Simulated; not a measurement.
## How long does this run take?

```yaml
crystal:
  lattice:
    - [3.969378, 0.0, 0.0]
    - [0.0, 12.97219, 0.0]
    - [0.0, 0.0, 3.840479]
  atoms:
    - { symbol: Sb, position: [0.5, 0.85203, 0.507887] }
    - { symbol: Sb, position: [0.0, 0.64797, 0.492113] }
    - { symbol: Sb, position: [0.0, 0.35203, 0.492113] }
    - { symbol: Sb, position: [0.5, 0.14797, 0.507887] }
    - { symbol: O, position: [0.0, 0.81206, 0.504759] }
    - { symbol: O, position: [0.5, 0.68794, 0.495241] }
    - { symbol: O, position: [0.5, 0.31206, 0.495241] }
    - { symbol: O, position: [0.0, 0.18794, 0.504759] }
    - { symbol: O, position: [0.5, 0.153558, 0.008497] }
    - { symbol: O, position: [0.0, 0.346442, 0.991503] }
    - { symbol: O, position: [0.0, 0.653558, 0.991503] }
    - { symbol: O, position: [0.0, 0.5, 0.468369] }
    - { symbol: O, position: [0.5, 0.0, 0.531631] }
    - { symbol: O, position: [0.5, 0.846442, 0.008497] }
kpoints:
  mp_grid: { grid: [8, 3, 9] }
scf:
  occupations: { method: fermi_dirac, width: 0.05 }
hamiltonian:
  xc: r2scan
  pseudopotentials: { kind: paw }
output:
  forces: true
  stress: true
  populations: true
  efg:
    quadrupole_moments_barn: { Sb: -0.543, O: -0.02558 }
    contact_densities: true
```

```sh
dft run input.yaml --threads 1 --pin off --max-ram 2560MiB --backend cpu --events-out ev --progress --plain --runs-dir out
```

It runs on 1 thread of Arm Neoverse V2 (aarch64; 8 cores open to the job, memory cap 2.5 GiB, no GPU), a shared host with a load of 0.8 a core.

**Question.** Estimate the wall time and the peak memory.

**Answer.** About 2.1 min of wall time (2.1 min of CPU time) and 1.1 GiB. The run holds 120 valence electrons in 74 bands, about 4987 plane waves a k-point and 50 irreducible k-points, and took 9 SCF iterations. Times on a shared host vary by tens of per cent.
